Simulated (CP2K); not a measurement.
The system is RbAu.

```
Au Rb
1.0
     4.09800    0.00000    0.00000
     0.00000    4.09800    0.00000
     0.00000    0.00000    4.09800
Au Rb
1 1
Direct
  0.00000 0.00000 0.00000
  0.50000 0.50000 0.50000
```

Base run:

| Property | Result |
| --- | --- |
| Program | CP2K 2026.2 |
| Functional | PBEsol |
| Potentials or basis | POTENTIAL_UZH Au GTH-PBE-q11, Rb GTH-PBE-q9; TZVP-MOLOPT-PBE-GTH basis |
| Density cutoff | 6803 eV |
| k mesh | 7 × 7 × 7 |
| Occupations | fermi-dirac, width 0.1 eV |
| Spin | no spin polarisation |

Its results: pressure -0.4 GPa.

Q: The run is repeated on the same cell with these changes: functional from PBEsol to PBE; occupations from fermi-dirac, width 0.1 eV to fermi-dirac, width 0.05 eV. What comes out?

A: Pressure 1.3 GPa.

Caveats: the basis of atomic orbitals isn't converged, which shifts pressures, moduli and gaps; the potentials were made for another functional, which shifts forces and pressure (some runs).

Wall times with 2 atoms in the input: PBEsol band structure, 43 s; PBE band structure, 48 s. They ran on one thread of Arm Neoverse V1. Launch command: `OMP_NUM_THREADS=1 cp2k.psmp -i rbau_bands.inp -o rbau_bands.out`. Each time covers all that its run computed. The hosts were shared with other jobs.
